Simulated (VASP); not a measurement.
# ZrB (Fm-3m) in VASP: notebook, part 2 of 2

VASP 6.6.1. The steps go on from the part before.

## Step 3: Single point, PBE (strained and moved within a subgroup)

Input file INCAR:

```
SYSTEM = ZrB
ALGO = Fast
EDIFF = 1E-7
ENCUT = 520
GGA = PE
ISIF = 2
ISMEAR = 0
LASPH = .TRUE.
LCHARG = .FALSE.
LREAL = .FALSE.
LWAVE = .FALSE.
NBANDS = 14
NELM = 100
PREC = Accurate
SIGMA = 0.1
```

Input file KPOINTS:

```
k-points
0
G
  14 14 14
  0 0 0
```

Input file POSCAR:

```
ZrB
1.0
    0.0223432500      2.2858702500      2.4253702500
    2.2858702500      0.0223432500      2.4253702500
    2.2343250000      2.2343250000      0.0738885000
Zr B
1 1
Direct
    0.0015583901      0.0015583901     -0.0196727301
    0.4984416099      0.4984416099      0.5196727301
```

Potentials or basis: VASP PAW PBE potentials, release 64 (Zr_sv, B).

Run with:

```sh
$ cat potpaw_PBE.64/Zr_sv/POTCAR potpaw_PBE.64/B/POTCAR > POTCAR
$ mpirun -np 1 vasp_std > vasp.out
```

OUTCAR:

```text
SYSTEM = ZrB
   EDIFF = 1E-7
   ENCUT = 520
   GGA = PE
   ISIF = 2
   ISMEAR = 0
   LASPH = .TRUE.
   LREAL = .FALSE.
   NELM = 100
   PREC = Accurate

 ion  position               nearest neighbor table
   1  0.002  0.002  0.980-   2 2.17   2 2.17   2 2.33   2 2.33   2 2.38   2 2.40
   2  0.498  0.498  0.520-   1 2.17   1 2.17   1 2.33   1 2.33   1 2.38   1 2.40

  LATTYP: Found a base centered monoclinic cell.
 ALAT       =     5.6082829300
 B/A-ratio  =     0.5707826481
 C/A-ratio  =     0.5635729397
 COS(beta)  =    -0.5250342109

  Lattice vectors:

 A1 = (  -2.2119817500,   0.0515452500,   2.3514817500)
 A2 = (   0.0515452500,  -2.2119817500,   2.3514817500)
 A3 = (   2.2343250000,   2.2343250000,   0.0738885000)

Analysis of symmetry for initial positions (statically):
=====================================================================
 Subroutine PRICEL returns:
 Original cell was already a primitive cell.

 Routine SETGRP: Setting up the symmetry group for a
 base centered monoclinic supercell.

 Subroutine GETGRP returns: Found  2 space group operations
 (whereof  2 operations were pure point group operations)
 out of a pool of  4 trial point group operations.

[... 181 lines left out ...]
      8      11.5989      0.00000
      9      12.6561      0.00000
     10      12.7320      0.00000
     11      13.3966      0.00000
     12      14.0463      0.00000
     13      14.4690      0.00000
     14      20.7401      0.00000
[... 377 lines left out ...]
      1     -37.0969      2.00000
      2     -15.4049      2.00000
      3     -15.0251      2.00000
      4     -14.9806      2.00000
      5       2.7006      2.00000
      6       7.8947      2.00000
      7       9.0850      2.00000
      8      10.6640      0.00000
      9      11.9211      0.00000
     10      14.1192      0.00000
     11      15.2284      0.00000
     12      17.6363      0.00000
     13      19.9715      0.00000
     14      23.5827      0.00000

 [... further k-points ...]

------------------------ aborting loop because EDIFF is reached ----------------------------------------

  FORCE on cell =-STRESS in cart. coord.  units (eV):
  Direction    XX          YY          ZZ          XY          YZ          ZX
  --------------------------------------------------------------------------------------
  -------------------------------------------------------------------------------------
  Total        9.0489345      9.0489345      3.9839898     -0.0610764     -0.2495103     -0.2495103
  in kB      600.4217631    600.4217631    264.3487140     -4.0525877    -16.5556998    -16.5556950
  external PRESSURE =     488.3974134 kB  Pullay stress =       0.0000000 kB

 VOLUME and BASIS-vectors are now :
 -----------------------------------------------------------------------------
  energy-cutoff  :      520.00
  volume of cell :       24.15
      direct lattice vectors                 reciprocal lattice vectors
     0.022343250  2.285870250  2.425370250    -0.224357433  0.217430979  0.209450028
     2.285870250  0.022343250  2.425370250     0.217430979 -0.224357433  0.209450028
     2.234325000  2.234325000  0.073888500     0.227358986  0.227358986 -0.216376482

 POSITION                                       TOTAL-FORCE (eV/Angst)
 -----------------------------------------------------------------------------------
      2.19397      2.19397      0.07999         1.076367      1.076367     -0.015366
      2.31163      2.31163      2.45621        -1.076367     -1.076367      0.015366
 -----------------------------------------------------------------------------------
    total drift:                                0.000503      0.000503     -0.000064

  FREE ENERGIE OF THE ION-ELECTRON SYSTEM (eV)
  ---------------------------------------------------
  free  energy   TOTEN  =       -15.1333764607 eV

  energy  without entropy=      -15.1284772834  energy(sigma->0) =      -15.13092687
```

OSZICAR:

```text
N       E                     dE             d eps       ncg     rms          rms(c)
DAV:   1     0.975169373398E+02    0.97517E+02   -0.79078E+03 20840   0.104E+03
DAV:   2    -0.128877461051E+02   -0.11040E+03   -0.10453E+03 25590   0.291E+02
DAV:   3    -0.168034843947E+02   -0.39157E+01   -0.38761E+01 31242   0.459E+01
[... 15 lines left out ...]
RMM:  19    -0.151333757131E+02   -0.46318E-06   -0.53557E-06 31956   0.232E-02    0.194E-02
RMM:  20    -0.151333760377E+02   -0.32456E-06   -0.16238E-06 32048   0.902E-03    0.176E-02
RMM:  21    -0.151333762674E+02   -0.22973E-06   -0.56162E-07 26507   0.569E-03    0.166E-02
RMM:  22    -0.151333764176E+02   -0.15012E-06   -0.33828E-07 23584   0.459E-03    0.168E-02
RMM:  23    -0.151333764607E+02   -0.43185E-07   -0.95678E-08 20265   0.221E-03
   1 F= -.15133376E+02 E0= -.15130927E+02  d E =-.489918E-02
```

It took 5.6 min on 1 thread of AMD EPYC 9R45 (Zen 5), shared host; peak memory 0.33 GiB.

Results:

```yaml
Free_energy: -15.1334 eV
Pressure: 48.8 GPa
Largest_force: 1.522 eV/Å
Band_gap_on_the_k_mesh: none (metal or under the smearing width)
```

Forces on the atoms (eV/Å):
```
Zr   1.076  1.076 -0.015
B   -1.076 -1.076  0.015
```

Caveat: so large a pressure means that the cell lies far from this level's equilibrium, or that cutoff or potentials fall short; forces of over 1 eV/Å show positions far from the minimum, so gaps and moduli don't describe the material at rest.

## Step 4: Single point, PBE (one atom moved)

Input file INCAR:

```
SYSTEM = ZrB
ALGO = Fast
EDIFF = 1E-6
ENCUT = 520
GGA = PE
ISIF = 2
ISMEAR = 0
LASPH = .True.
LCHARG = .False.
LREAL = .False.
LWAVE = .False.
NBANDS = 14
NELM = 80
PREC = Accurate
SIGMA = 0.1
```

Input file KPOINTS:

```
k-points
0
Gamma
  14 14 14
  0 0 0
```

Input file POSCAR:

```
ZrB
1.0
    0.0000000000      2.3250000000      2.3250000000
    2.3250000000      0.0000000000      2.3250000000
    2.3250000000      2.3250000000      0.0000000000
Zr B
1 1
Direct
    0.0000000000      0.0000000000      0.0000000000
    0.5401784946      0.4640408602      0.5228494624
```

Potentials or basis: VASP PAW PBE potentials, release 64 (Zr_sv, B).

Run with:

```sh
$ cat potpaw_PBE.64/Zr_sv/POTCAR potpaw_PBE.64/B/POTCAR > POTCAR
$ mpirun -np 1 vasp_std > vasp.out
```

OUTCAR:

```text
SYSTEM = ZrB
   EDIFF = 1E-6
   ENCUT = 520
   GGA = PE
   ISIF = 2
   ISMEAR = 0
   LASPH = .True.
   LREAL = .False.
   NELM = 80
   PREC = Accurate

 ion  position               nearest neighbor table
   1  0.000  0.000  0.000-   2 2.18   2 2.30   2 2.32   2 2.34   2 2.36   2 2.47
   2  0.540  0.464  0.523-   1 2.18   1 2.30   1 2.32   1 2.34   1 2.36   1 2.47

  LATTYP: Found a face centered cubic cell.
 ALAT       =     4.6500000000

  Lattice vectors:

[... 598 lines left out ...]

  FORCE on cell =-STRESS in cart. coord.  units (eV):
  Direction    XX          YY          ZZ          XY          YZ          ZX
  --------------------------------------------------------------------------------------
  -------------------------------------------------------------------------------------
  Total        5.4008655      6.3051137      5.3607586      0.1027621     -0.0333970      0.0069030
  in kB      344.2508956    401.8876264    341.6944843      6.5500489     -2.1287239      0.4399995
  external PRESSURE =     362.6110021 kB  Pullay stress =       0.0000000 kB

 VOLUME and BASIS-vectors are now :
 -----------------------------------------------------------------------------
  energy-cutoff  :      520.00
  volume of cell :       25.14
      direct lattice vectors                 reciprocal lattice vectors
     0.000000000  2.325000000  2.325000000    -0.215053763  0.215053763  0.215053763
     2.325000000  0.000000000  2.325000000     0.215053763 -0.215053763  0.215053763
     2.325000000  2.325000000  0.000000000     0.215053763  0.215053763 -0.215053763

 POSITION                                       TOTAL-FORCE (eV/Angst)
 -----------------------------------------------------------------------------------
      0.00000      0.00000      0.00000        -0.301541      1.601520      0.096512
      2.29452      2.47154      2.33481         0.301541     -1.601520     -0.096512
 -----------------------------------------------------------------------------------
    total drift:                                0.000010     -0.000070     -0.000017

  FREE ENERGIE OF THE ION-ELECTRON SYSTEM (eV)
  ---------------------------------------------------
  free  energy   TOTEN  =       -15.4663744977 eV

  energy  without entropy=      -15.4612981549  energy(sigma->0) =      -15.46383633
```

OSZICAR:

```text
N       E                     dE             d eps       ncg     rms          rms(c)
DAV:   1     0.970615230139E+02    0.97062E+02   -0.79261E+03 38624   0.104E+03
DAV:   2    -0.132751955426E+02   -0.11034E+03   -0.10443E+03 47174   0.286E+02
DAV:   3    -0.171654830066E+02   -0.38903E+01   -0.38500E+01 58280   0.453E+01
DAV:   4    -0.172385808006E+02   -0.73098E-01   -0.73074E-01 45772   0.578E+00
DAV:   5    -0.172404490908E+02   -0.18683E-02   -0.18682E-02 58794   0.618E-01    0.238E+01
RMM:   6    -0.154557459034E+02    0.17847E+01   -0.20972E+00 41309   0.920E+00    0.950E+00
RMM:   7    -0.154459277718E+02    0.98181E-02   -0.52795E-01 50653   0.380E+00    0.293E+00
RMM:   8    -0.154591933186E+02   -0.13266E-01   -0.14665E-01 59050   0.208E+00    0.586E-01
RMM:   9    -0.154647980220E+02   -0.56047E-02   -0.62527E-02 62409   0.116E+00    0.509E-01
RMM:  10    -0.154656220137E+02   -0.82399E-03   -0.14522E-02 60221   0.880E-01    0.118E-01
RMM:  11    -0.154662227286E+02   -0.60071E-03   -0.56184E-03 66444   0.406E-01    0.166E-01
RMM:  12    -0.154664440578E+02   -0.22133E-03   -0.13662E-03 72574   0.161E-01    0.227E-01
RMM:  13    -0.154663669530E+02    0.77105E-04   -0.31421E-04 65581   0.143E-01    0.121E-01
RMM:  14    -0.154663678708E+02   -0.91777E-06   -0.98965E-05 66837   0.812E-02    0.850E-02
RMM:  15    -0.154663719731E+02   -0.41023E-05   -0.32222E-05 65962   0.402E-02    0.641E-02
RMM:  16    -0.154663720064E+02   -0.33294E-07   -0.29760E-05 59975   0.575E-02    0.182E-02
RMM:  17    -0.154663737003E+02   -0.16939E-05   -0.82889E-06 56339   0.256E-02    0.548E-03
RMM:  18    -0.154663744977E+02   -0.79744E-06   -0.30397E-06 42998   0.137E-02
   1 F= -.15466374E+02 E0= -.15463836E+02  d E =-.507634E-02
```

Wall time 5.8 min (1 thread of AMD EPYC 9R45 (Zen 5), shared host); peak memory 0.54 GiB.

Results:

- Free energy: -15.4664 eV
- Pressure: 36.3 GPa
- Largest force: 1.633 eV/Å
- Band gap on the k mesh: none (metal or under the smearing width)

Forces in eV/Å, atoms in the order of the input:
```
Zr  -0.302  1.602  0.097
B    0.302 -1.602 -0.097
```

Levels at points of the mesh, in eV from the Fermi level:
```csv
k point,band 4,band 5,band 6,band 7,band 8,band 9,band 10,band 11,band 12,band 13
"(0.00, 0.00, 0.00)",-24.52,-8.31,1.57,1.58,1.93,2.63,3.64,4.22,4.29,5.03
"(0.50, 0.00, 0.00)",-24.61,-4.28,-3.53,-1.41,-1.39,5.71,5.78,7.35,8.22,12.61
"(0.00, 0.50, 0.00)",-24.61,-4.26,-3.55,-1.41,-1.38,5.71,5.78,7.35,8.18,12.55
"(0.00, 0.00, 0.50)",-24.61,-4.21,-3.59,-1.38,-1.34,5.70,5.76,7.34,8.09,12.42
"(0.50, 0.50, 0.50)",-24.61,-4.23,-3.58,-1.39,-1.35,5.70,5.77,7.34,8.12,12.46
"(0.50, 0.50, 0.00)",-24.85,-6.46,-1.34,-0.30,2.44,2.83,5.65,6.91,6.93,10.70
"(0.00, 0.50, 0.50)",-24.85,-6.46,-1.34,-0.30,2.45,2.81,5.64,6.91,6.93,10.68
"(0.50, 0.00, 0.50)",-24.85,-6.46,-1.13,-0.22,2.54,2.56,5.51,6.90,6.91,10.10
```

Caveat: the pressure on the cell as given is tens of GPa; forces of over 1 eV/Å show positions far from the minimum, so gaps and moduli don't describe the material at rest.

## Step 5: Summary

| cell | k mesh | gap on the mesh (eV) | pressure (GPa) | largest force (eV/Å) |
| --- | --- | --- | --- | --- |
| strained and moved within the space group | 16 × 16 × 16 | none | 36.5 | - |
| strained and moved within a subgroup | 14 × 14 × 14 | none | 48.8 | 1.52 |
| one atom moved | 14 × 14 × 14 | none | 36.3 | 1.63 |

Alike in all rows: task single point; level PBE; potentials or basis VASP PAW PBE potentials, release 64 (Zr_sv, B); no spin polarisation; cutoff (eV) 520; smearing gaussian 0.1 eV.

Caveats: so large a pressure means that the cell lies far from this level's equilibrium, or that cutoff or potentials fall short (some runs); forces of over 1 eV/Å show positions far from the minimum, so gaps and moduli don't describe the material at rest (some runs); the pressure on the cell as given is tens of GPa (some runs).

Absolute energies hang on the potentials; compare differences alone.
